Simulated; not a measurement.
YbMn2Sb2

**What was measured.** A cell as deposited of trigonal YbMn2Sb2 (space group P-3m1), temperature not stated, from the Crystallography Open Database (1979), has a, c = 4.522, 7.439 Å and 26.35 Å³/atom.

Computed with an electronic-structure code (plane waves, PAW, 420 eV cutoff): PBE+U (U_eff = 6 eV on Yb 4f), scalar-relativistic, collinear spin, 6×6×4 k-mesh, Gaussian smearing of 0.05 eV; PAW files: the program's generated set soft_2.

```yaml
crystal:
  lattice:
    - [4.45545, 0.00000, 0.00000]
    - [-2.22773, 3.85854, 0.00000]
    - [0.00000, 0.00000, 7.41345]
  atoms:
    - { symbol: Yb, position: [0.00000, 0.00000, 0.00000] }
    - { symbol: Mn, position: [0.33333, 0.66667, 0.61389] }
    - { symbol: Mn, position: [0.66667, 0.33333, 0.38611] }
    - { symbol: Sb, position: [0.33333, 0.66667, 0.25647] }
    - { symbol: Sb, position: [0.66667, 0.33333, 0.74353] }
```

The chain of runs began from a cell as deposited in COD, expanded in volume.

Magnetic state: antiferromagnetic, site spin moments Mn -3.80, 3.80 μB.

The cell above was scaled in volume, and shape and atoms were relaxed at each volume within its symmetry. Energies are counted from the cell above.

```csv
V (Å³/atom),ΔE (meV/atom),P from the stress (GPa)
24.088,11.61,2.74
24.470,6.08,1.92
24.980,1.54,0.93
25.490,0.00,0.02
26.000,1.25,-0.80
26.509,4.99,-1.55
27.274,14.73,-2.53
28.039,28.87,-3.39
```

Task: Do the energies and the pressures agree? Compare −ΔE/ΔV between neighbouring points (1 meV/Å³ = 0.1602 GPa) with the mean of their pressures.

Result: 
```csv
interval (Å³/atom),−ΔE/ΔV (GPa),mean P (GPa)
24.09 to 24.47,2.3,2.3
24.47 to 24.98,1.4,1.4
24.98 to 25.49,0.5,0.5
25.49 to 26.00,-0.4,-0.4
26.00 to 26.51,-1.2,-1.2
26.51 to 27.27,-2.0,-2.0
27.27 to 28.04,-3.0,-3.0
```
They differ by 0.01 GPa at most.

Task: What do the two routes give for V0, B0 and B0′?

Result: A third-order Birch–Murnaghan fit of the energies: V0 = 25.51 Å³/atom, B0 = 43 GPa, B0′ = 3.9. A polynomial of P in ln V, with B = −dP/d ln V at P = 0: V0 = 25.50 Å³/atom, B0 = 43 GPa, B0′ = 3.9.

The largest spin moment goes from 3.67 to 3.97 μB along the curve.

Gaps on the mesh from the smallest volume to the largest (eV): metal, metal, metal, metal, metal, metal, 0.06, 0.12.

B0·V0 = 42.9 GPa × 25.51 Å³ = 6.83 eV/atom sets the scale: near the minimum ΔE ≈ ½ B0 V0 x², with x = V/V0 − 1, and a pressure of 0.4 GPa squeezes the volume by about 1 %. At the ends of the curve: x = −5.6 % predicts 10.6 meV/atom and the run gives 11.6; x = +9.9 % predicts 33.7 meV/atom and the run gives 28.9. Compression costs more and expansion less than the parabola says, since the crystal stiffens as it shrinks; B0′ measures that.

The site moments grow with the volume, as the open shell mixes less with its neighbours.

**Against experiment.** PBE+U gives 4.455, 7.413 Å and 25.49 Å³/atom, −3.3 % in volume (−1.1 % in length) from the database's cell. The axes miss by −1.5 %, −0.3 %. PBE more often overestimates volumes; a smaller cell is partly the thermal expansion and zero-point motion that the static lattice lacks, roughly 1.1 to 2.8 % in volume at 300 K (room temperature assumed) by Grüneisen's rule, γ·3k_BT/(B0·V0) with γ of 1 to 2.5, too little for this miss.

Open d and f shells can converge to several self-consistent states; this is the one that the run reached. The moments change along the equation of state, so B0 holds a magnetic softening and is less sure. These numbers lack spin–orbit coupling. Site moments are of spin, integrated over atomic spheres.

The Mn moments of 3.80 μB fit high-spin Mn²⁺ (3d⁵), reduced from the ionic limit by covalent mixing with Sb 5p. With divalent Yb and Sb³⁻, the formula is charge-balanced, so the metallic state probably reflects a slight overlap of Sb 5p valence states with Mn 3d and Yb 5d conduction states rather than a partly filled band of simple electron count. Expansion weakens the hybridisation and narrows the bands, which explains why the moments grow and a small gap finally opens. Since the points on either side of the measured volume are both metallic, the contracted cell alone doesn't account for the missing gap. Semilocal functionals tend to exaggerate such band overlap, so the metallicity is not a firm prediction.

The short *a* axis and small volume suggest overly covalent Mn–Sb bonding within the layers, as the Mn 3d shell carries no U and is probably too delocalised. With only one magnetic arrangement computed, the results don't establish antiferromagnetism as the ground state.

Run times: 8 of the runs behind this (inputs of 5 atoms) needed 13 to 27 s of wall time each (median 15 s), on 4 threads of AMD EPYC 9R45 (Zen 5). Launch command: `dft run input.yaml --threads 4 --pin off --max-ram 7168MiB --backend cpu --events-out ev --progress --plain --runs-dir out`. The hosts were shared with other jobs. The program was a development build.
